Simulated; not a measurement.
Input and command of a plane-wave DFT calculation:

```yaml
crystal:
  lattice:
    - [3.2493987239, 0.0, 0.0]
    - [-1.6246993619, 2.8140618419, 0.0]
    - [0.0, 0.0, 5.2038]
  atoms:
    - { symbol: Zn, position: [0.3333333333, 0.6666666667, 0.0] }
    - { symbol: Zn, position: [0.6666666667, 0.3333333333, 0.5] }
    - { symbol: O, position: [0.4132889323, 0.8265778645, 0.4685752681] }
    - { symbol: O, position: [0.6666666667, 0.3333333333, 0.8821] }
basis:
  ecutwfc: 420
kpoints:
  mp_grid: { grid: [12, 12, 6] }
hamiltonian:
  xc: pbe
scf:
  occupations: { method: gaussian, width: 0.05 }
output:
  forces: true
  stress: true
  eigenvalues: true
```

```bash
dft run input.yaml --threads 1 --pin off --max-ram 2560MiB --backend cpu --events-out ev --progress --plain --runs-dir out
```

Processor: Intel(R) Xeon(R) 6975P-C (Granite Rapids), 1 thread, on a host shared with other jobs.

**Question.** How long does it run, and how much memory does it take?

**Answer.** About 12 s on 1 thread of Intel(R) Xeon(R) 6975P-C (Granite Rapids), on a shared host, peak memory 0.55 GiB. It solves 22 bands at 242 k points (the mesh reduced by symmetry) with about 941 plane waves, in 8 SCF iterations.
